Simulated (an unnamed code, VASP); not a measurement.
# NiS (Millerite) in two plane-wave programs

Aim: how closely do two programs agree when they are given the same cell, functional and k mesh? The cell is taken from a series of runs on this material, whose earlier steps may have relaxed, scaled, displaced or heated it; both programs get it as it stands.

Program: the unnamed code. Level of theory: plane waves, with VASP 6.6.1 beside it; LDA. Results are calculated unless marked as measured.

## 1. The starting structure

The structure is trigonal, space group R3m (No. 160). The conventional cell has a = 9.619 Å, b = 9.619 Å, c = 3.150 Å, α = 90.00°, β = 90.00°, γ = 120.00°. Nearest to Ni lie 5 S at 2.26 to 2.38 Å. Nearest to S lie 5 Ni at 2.26 to 2.38 Å. Farther neighbours and most contacts between anions are not listed.

Structure file:

```xyz
6
Lattice="4.8095 2.7768 1.0500 -4.8095 2.7768 1.0500 0.0000 -5.5535 1.0500" Properties=species:S:1:pos:R:3 pbc="T T T"
Ni    1.2670    0.7315    0.2772
Ni    0.0000   -1.4630    0.2772
Ni   -1.2670    0.7315    0.2772
S    -1.6218   -0.9363    1.9416
S     0.0000    1.8727    1.9416
S     1.6218   -0.9363    1.9416
```

## 2. VASP: single point, LDA

A single point takes one fixed geometry, so differences don't come from the geometry; what else differs is listed under the comparison.

Lines of VASP's logs that name or quote its potential files are left out.

INCAR

```
SYSTEM = NiS
PREC = Accurate
ENCUT = 520
EDIFF = 1E-06
NELM = 200
ISMEAR = -1
SIGMA = 0.08
LREAL = .FALSE.
ALGO = Normal
GGA = PW92
NBANDS = 33
ISPIN = 2
MAGMOM = -0 0 -0 0 -0 0
LASPH = .TRUE.
LMAXMIX = 4
LORBIT = 11
LWAVE = .FALSE.
LCHARG = .FALSE.
ISIF = 2
GGA_COMPAT = .FALSE.
KPAR = 2
```

POSCAR

```
NiS
1.0
    4.8095000000      2.7767661197      1.0499666667
   -4.8095000000      2.7767661197      1.0499666667
    0.0000000000     -5.5535322393      1.0499666667
Ni S
3 3
Direct
    0.2636200000      0.0001900000      0.0001900000
    0.0001900000      0.0001900000      0.2636200000
    0.0001900000      0.2636200000      0.0001900000
    0.3916000000      0.7288000000      0.7288000000
    0.7288000000      0.7288000000      0.3916000000
    0.7288000000      0.3916000000      0.7288000000
```

KPOINTS

```
Automatic mesh
0
Gamma
12 12 12
0 0 0
```

PAW data sets: Ni and S (LDA family, release 64).

Command:

```bash
$ mpirun -np 2 vasp_std
```

Numbers of over 12 decimals in the logs are rounded to 6 here.

The program printed:

```text
[banner, memory and clock lines left out]
running    2 mpi-ranks, on    1 nodes
 distrk:  each k-point on    1 cores,    2 groups
 distr:  one band on    1 cores,    1 groups

 POSCAR found type information on POSCAR NiS
 POSCAR found :  2 types and       6 ions
|                                                                             |
|               ----> ADVICE to this user running VASP <----                  |
|                                                                             |
|     You enforced a specific xc type in the INCAR file but a different       |
|     [... a line on the potential file left out ...]
|     I HOPE YOU KNOW WHAT YOU ARE DOING!                                     |
|                                                                             |

 LDA part: xc-table for (Slater(with rela. corr.)+PW92), standard interpolation
 POSCAR, INCAR and KPOINTS ok, starting setup
 FFT: planning ... GRIDC
 FFT: planning ... GRID_SOFT
 FFT: planning ... GRID
 WAVECAR not read
 entering main loop
       N       E                     dE             d eps       ncg     rms          rms(c)
DAV:   1     0.364954999480E+03    0.36495E+03   -0.21421E+04 24948   0.171E+03
DAV:   2     0.434080676582E+00   -0.36452E+03   -0.34513E+03 25067   0.369E+02
DAV:   3    -0.387528795670E+02   -0.39187E+02   -0.37255E+02 29577   0.134E+02
DAV:   4    -0.404513124997E+02   -0.16984E+01   -0.16874E+01 30483   0.273E+01
DAV:   5    -0.405145993219E+02   -0.63287E-01   -0.63236E-01 32249   0.536E+00    0.237E+01
DAV:   6    -0.441607384944E+02   -0.36461E+01   -0.53791E+01 30950   0.121E+02    0.296E+01
DAV:   7    -0.364492528242E+02    0.77115E+01   -0.19715E+01 28697   0.917E+01    0.774E+00
DAV:   8    -0.366712935563E+02   -0.22204E+00   -0.32440E+00 32885   0.110E+01    0.298E+00
DAV:   9    -0.365963205560E+02    0.74973E-01   -0.16975E-01 33268   0.668E+00    0.783E-01
DAV:  10    -0.365942706429E+02    0.20499E-02   -0.28894E-02 30346   0.957E-01    0.399E-01
DAV:  11    -0.365934171849E+02    0.85346E-03   -0.18745E-03 37856   0.344E-01    0.114E-01
DAV:  12    -0.365933608199E+02    0.56365E-04   -0.35140E-04 39043   0.196E-01    0.393E-02
DAV:  13    -0.365933622237E+02   -0.14038E-05   -0.75286E-05 28142   0.941E-02    0.240E-02
DAV:  14    -0.365933613210E+02    0.90262E-06   -0.83815E-06 29694   0.174E-02
   1 F= -.36593361E+02 E0= -.36559870E+02  d E =-.669825E-01  mag=    -0.0000
```

Hardware: 2 MPI ranks of Intel Xeon 6975P-C (Granite Rapids), shared host.

From OUTCAR (step 2):

```text
ion  position               nearest neighbor table
   1  0.264  0.000  0.000-   4 2.26   5 2.26   6 2.26   6 2.38   5 2.38   2 2.53   3 2.53
   2  0.000  0.000  0.264-   5 2.26   6 2.26   4 2.26   4 2.38   6 2.38   3 2.53   1 2.53
   3  0.000  0.264  0.000-   6 2.26   5 2.26   4 2.26   4 2.38   5 2.38   2 2.53   1 2.53
   4  0.392  0.729  0.729-   1 2.26   2 2.26   3 2.26   3 2.38   2 2.38
   5  0.729  0.729  0.392-   2 2.26   3 2.26   1 2.26   1 2.38   3 2.38
   6  0.729  0.392  0.729-   3 2.26   2 2.26   1 2.26   1 2.38   2 2.38

  LATTYP: Found a trigonal (rhomboedric) cell.
 ALAT       =     5.6519156341
 COS(alpha) =    -0.4482332451

 Subroutine GETGRP returns: Found  6 space group operations
 (whereof  6 operations were pure point group operations)

The static configuration has the point symmetry C_3v.

 Found    189 irreducible k-points:

   k-points           NKPTS =    189   k-points in BZ     NKDIM =    189   number of bands    NBANDS=     33

   dimension x,y,z NGX =    42 NGY =   42 NGZ =   42
   dimension x,y,z NGXF=    84 NGYF=   84 NGZF=   84

   ENCUT  =  520.0 eV  38.22 Ry    6.18 a.u.  10.51 10.51 10.51*2*pi/ulx,y,z

   NELECT =      48.0000    total number of electrons

 k-points in reciprocal lattice and weights: Automatic mesh
   0.00000000  0.00000000  0.00000000       0.001
   0.08333333  0.00000000  0.00000000       0.003
   0.16666667  0.00000000  0.00000000       0.003
   0.25000000 -0.00000000  0.00000000       0.003
   0.33333333  0.00000000 -0.00000000       0.003
   0.41666667 -0.00000000  0.00000000       0.003
   0.50000000 -0.00000000  0.00000000       0.002
   0.08333333  0.08333333  0.00000000       0.003
   0.16666667  0.08333333  0.00000000       0.007
[...]
-0.41666667  0.50000000  0.41666667       0.003
   0.50000000  0.50000000  0.50000000       0.001

 average (electrostatic) potential at core
       1 -83.7705       2 -83.7705       3 -83.7705       4 -85.1928       5 -85.1928
       6 -85.1928

 E-fermi :   7.7507

 spin component 1
 k-point     1 :       0.0000    0.0000    0.0000
  band No.  band energies     occupation
    ...
     19       5.9952      1.00000
     20       6.2371      1.00000
     21       6.2371      1.00000
     22       6.8502      0.99999
     23       7.6186      0.83906
     24       8.5162      0.00007
     25       8.5162      0.00007
     26       8.6521      0.00001
     27       8.6521      0.00001
     28      11.5861      0.00000
    ...

 k-point     2 :       0.0833    0.0000    0.0000
  band No.  band energies     occupation
    ...
     19       5.9710      1.00000
     20       6.2325      1.00000
     21       6.2529      1.00000
     22       6.8912      0.99998
     23       7.3703      0.99147
     24       8.0387      0.02660
     25       8.0694      0.01828
     26       8.8188      0.00000
     27       8.8348      0.00000
     28      12.0548      0.00000
    ...

 k-point     3 :       0.1667    0.0000    0.0000
  band No.  band energies     occupation
    ...
     21       6.3036      1.00000
     22       6.9687      0.99994
     23       7.0139      0.99990
     24       7.4594      0.97445
     25       7.4641      0.97297
     26       8.8378      0.00000
     27       8.9105      0.00000
     28      12.9459      0.00000
     29      13.7134      0.00000
     30      14.3982      0.00000
    ...

 k-point     4 :       0.2500   -0.0000    0.0000
  band No.  band energies     occupation
    ...
     21       6.3599      1.00000
     22       6.6380      1.00000
     23       6.9354      0.99996
     24       7.1779      0.99922
     25       7.3172      0.99559
     26       8.7498      0.00000
     27       8.8767      0.00000
     28      12.4232      0.00000
     29      13.2488      0.00000
     30      13.6315      0.00000
    ...

 k-point     5 :       0.3333    0.0000   -0.0000
  band No.  band energies     occupation
    ...
     21       6.3621      1.00000
     22       6.4422      1.00000
     23       6.6888      1.00000
     24       7.1133      0.99965
     25       7.7305      0.56293
     26       8.5598      0.00004
     27       8.7169      0.00001
     28      11.5050      0.00000
     29      12.3665      0.00000
     30      13.2234      0.00000
    ...

 k-point     6 :       0.4167   -0.0000    0.0000
  band No.  band energies     occupation
    ...
     20       6.2893      1.00000
     21       6.3800      1.00000
     22       6.4318      1.00000
     23       6.6135      1.00000
     24       6.9523      0.99995
     25       8.1852      0.00436
     26       8.4002      0.00030
     27       8.5660      0.00004
     28      10.9738      0.00000
     29      11.8242      0.00000
    ...

  Total       -6.2811433     -6.2811433     -6.1703948     -0.0000000     -0.0000000      0.0000000
  in kB     -119.6143526   -119.6143526   -117.5053231     -0.0000000     -0.0000000      0.0000000
  external PRESSURE =    -118.9113428 kB  Pullay stress =       0.0000000 kB

  energy-cutoff  :      520.00
  volume of cell :       84.13
      direct lattice vectors                 reciprocal lattice vectors
     4.809500000  2.776766120  1.049966667     0.103960911  0.060021860  0.317470396
    -4.809500000  2.776766120  1.049966667    -0.103960911  0.060021860  0.317470396
     0.000000000 -5.553532239  1.049966667     0.000000000 -0.120043720  0.317470396

 POSITION                                       TOTAL-FORCE (eV/Angst)
 -----------------------------------------------------------------------------------
      1.26697      0.73148      0.27719        -0.110193     -0.063620     -0.070759
      0.00000     -1.46297      0.27719         0.000000      0.127239     -0.070759
     -1.26697      0.73148      0.27719         0.110193     -0.063620     -0.070759
     -1.62176     -0.93633      1.94160         0.219665      0.126823      0.070759
      0.00000      1.87265      1.94160         0.000000     -0.253647      0.070759
      1.62176     -0.93633      1.94160        -0.219665      0.126823      0.070759
 -----------------------------------------------------------------------------------
    total drift:                                0.000000      0.000000      0.000165

  FREE ENERGIE OF THE ION-ELECTRON SYSTEM (eV)
  ---------------------------------------------------
  free  energy   TOTEN  =       -36.5933613210 eV

  energy  without entropy=      -36.5263788193  energy(sigma->0) =      -36.55987007

 total charge
# of ion       s       p       d       tot
------------------------------------------
    1        0.427   0.530   8.415   9.371
    2        0.427   0.530   8.415   9.371
    3        0.427   0.530   8.415   9.371
    4        1.345   2.277   0.000   3.622
    5        1.345   2.277   0.000   3.622
    6        1.345   2.277   0.000   3.622
--------------------------------------------------
tot          5.316   8.421  25.244  38.980

 magnetization (x)
# of ion       s       p       d       tot
------------------------------------------
    1       -0.000  -0.000  -0.000  -0.000
    2       -0.000  -0.000  -0.000  -0.000
    3       -0.000  -0.000  -0.000  -0.000
    4        0.000   0.000   0.000   0.000
    5        0.000   0.000   0.000   0.000
    6        0.000   0.000   0.000   0.000
--------------------------------------------------
tot         -0.000   0.000  -0.000  -0.000

[... 3 further parts left out ...]
```

This run allows spin, but its moments start at zero, where symmetry between the spins tends to hold them, although Ni can carry a moment.

(Part 1 of 2 ends here.)

[Lines on the potential files, build, host, timing and source positions are cut from VASP's logs without a mark.]

[Logs are printed without paths, hosts, clocks, repeated set-up lines and the standing remarks that a program may print on its own settings, such as how far it seeks lower states.]

[Hosts, paths, dates, database ids (printed as entryN), source tags and the programs' standing remarks are cut or masked in the printed files.]

[VASP runs that did not converge can be left out without a line of their own.]
